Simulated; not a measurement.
**What DFT gives for K2HgO2**

```
Hg O K
1.0
    -1.98532    1.98532    7.07726
     1.98532   -1.98532    7.07726
     1.98532    1.98532   -7.07726
Hg O K
1 2 2
Direct
  0.00000 0.00000 0.00000
  0.13990 0.13990 0.00000
  0.86010 0.86010 0.00000
  0.33020 0.33020 0.00000
  0.66980 0.66980 0.00000
```

Method: PBEsol, no spin polarisation; PAW, plane waves to 420 eV, 9×9×9 Γ-centred mesh, fermi-dirac occupations (width 0.1469 eV), atoms fixed.

**Contacts.** Hg–O at 1.98 Å: least valence density 0.97 e/Å³ and ELF 0.36 there. K–O at 2.69 Å: least valence density 0.12 e/Å³ and ELF 0.04 there, a closed-shell (ionic or weak) contact. Both are smooth PAW fields, read partly inside the augmentation spheres.
**Formation energy.** -1.11 eV an atom against the elements' usual phases (free molecules for gases, crystals otherwise, with no correction for O₂ or N₂), so it is bound against them; other compounds may still compete. Relaxing would lower it.
**Electronic structure.** The gap is 2.14 eV, direct at the points sampled.
**Stress.** The pressure is -2.1 GPa (compression positive), so with the atoms held at these fractions the cell would first shrink. The principal stresses -3.4, -1.4, -1.4 GPa differ, so its shape would change too.
**Forces.** The largest is on O2 (and as large on other atoms): 0.18 eV/Å, components (0.00, 0.00, -0.18). It makes 0° with the line to a nearest neighbour, Hg1 at 1.98 Å, pointing towards it.
**Charges.** Bader charges in e: K +0.81, Hg +0.59, O -1.11. In the mean K gives up most and O takes most.

Origin: a database entry at a rescaled volume. Caveats: no spin-orbit coupling, which can shift this gap by tenths of an eV.

Run time, from a saved density: 48 s on 1 thread of AMD EPYC 7R13 Processor (Zen 3), with other jobs on the host, peak memory 0.71 GiB. The time holds forces, stress, Bader, DOS, bands, ELF.
